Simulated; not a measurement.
**YGe$_{2}$Ru$_{2}$ (I4/mmm): electronic heat capacity and spin susceptibility from the density of states**

Theory: DFT PBE, scalar-relativistic, plane waves, PAW.

Settings: cutoff 420 eV, Γ-centred mesh 12×12×12 on the computed 5-atom cell, Gaussian smearing of 0.10 eV; no spin polarisation.

Relaxed cell: I4/mmm, a = 4.262 Å, b = 4.262 Å, c = 9.892 Å, α = 90.00°, β = 90.00°, γ = 90.00°, 5 atoms in the primitive cell. Whether it is the stable form of this composition wasn't checked.

The density of states at the Fermi level is 2.582 states/eV in the cell of 5 atoms (1 formula unit; both spins, tetrahedra on a 18×18×18 mesh).

Task: What Sommerfeld coefficient and Pauli susceptibility does this give?

Result: Per formula unit N(E_F) = 2.582 states/eV. γ = (π²/3) k_B² N(E_F) N_A = 2.357 mJ/(mol K²) per state/eV, so γ = 6.1 mJ/(mol K²), a mole of formula units. χ_P = μ_B² N(E_F) N_A = 3.23×10⁻⁵ emu/mol per state/eV gives 8.3×10⁻⁵ emu/mol. This is the bare band result: a measured γ of the same phase is as a rule larger by a factor 1 + λ from phonons and spin fluctuations, the spin part of χ is larger by the Stoner factor, and a measured χ also holds orbital and core terms. N(E_F) at one energy is sensitive to the mesh where the density of states has sharp peaks.

Cost: a run of the PBE single point behind this (5 atoms in its input) took 6.8 min of wall time on one thread of Intel Xeon at 2.5 GHz (Skylake/Cascade Lake), with a peak memory of 1.3 GiB. The command was `dft run input.yaml --threads 1 --pin off --max-ram 2560MiB --backend cpu --events-out ev --progress --plain --runs-dir out`. The host was shared with other jobs. The program was a development build.
